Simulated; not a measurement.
**TaRu under changes of volume**

One of the cells (15.794 Å³/atom); the others are scaled copies at fixed shape and fractional positions:

```
Ta Ru
1.0
     3.05300    0.00000    0.00000
     0.00000    3.05300    0.00000
     0.00000    0.00000    3.38900
Ta Ru
1 1
Direct
  0.50000 0.50000 0.50000
  0.00000 0.00000 0.00000
```

| Item | Value |
| --- | --- |
| Program | unnamed code |
| Functional | r2SCAN |
| Potentials or basis | all-electron LAPW, scalar-relativistic |
| Cutoff | 275 eV (chosen from the basis error) |
| Basis error allowed | 0.001 eV/atom |
| k mesh | 9 × 9 × 8 |
| Occupations | fermi-dirac, width 0.05 eV |
| Spin | no spin polarisation |

```csv
volume (Å³/atom),energy over the lowest point (meV/atom),pressure (GPa)
14.846,?,?
15.162,18.18,10.7
15.478,3.30,4.5
15.794,0.00,-1.1
16.110,7.18,-6.1
16.426,23.76,-10.6
16.742,48.80,-14.6
```

Problem. What does the run at 14.846 Å³/atom give?

Solution. Energy over the lowest point 45.82 meV/atom; pressure 17.5 GPa.

Worked out: A Birch-Murnaghan fit of order 3 (a polynomial in V^(-2/3)) to the other rows has its minimum at 15.73 Å³/atom with B0 = V·E''(V) = 269 GPa and B' = 4.2 at fixed shape and positions, which overstates the stiffness. It gives 45.98 meV/atom at 14.846 Å³/atom, against the run's 45.82, and -dE/dV = 17.6 GPa, against 17.5.

Energies are extrapolated to zero smearing.

The runs don't all hold the same shells in valence.

Time and hardware: 7 timed runs behind this (r2SCAN single point; inputs of 2 atoms) needed 34 to 41 s of wall time each (median 39 s), on one thread of AMD EPYC 7R43 (Zen 3). Launch command: `dft run input.yaml --threads 1 --pin off --max-ram 3072MiB --backend cpu --events-out ev --progress --plain --runs-dir out`. The hosts were shared, and the program was a development build.
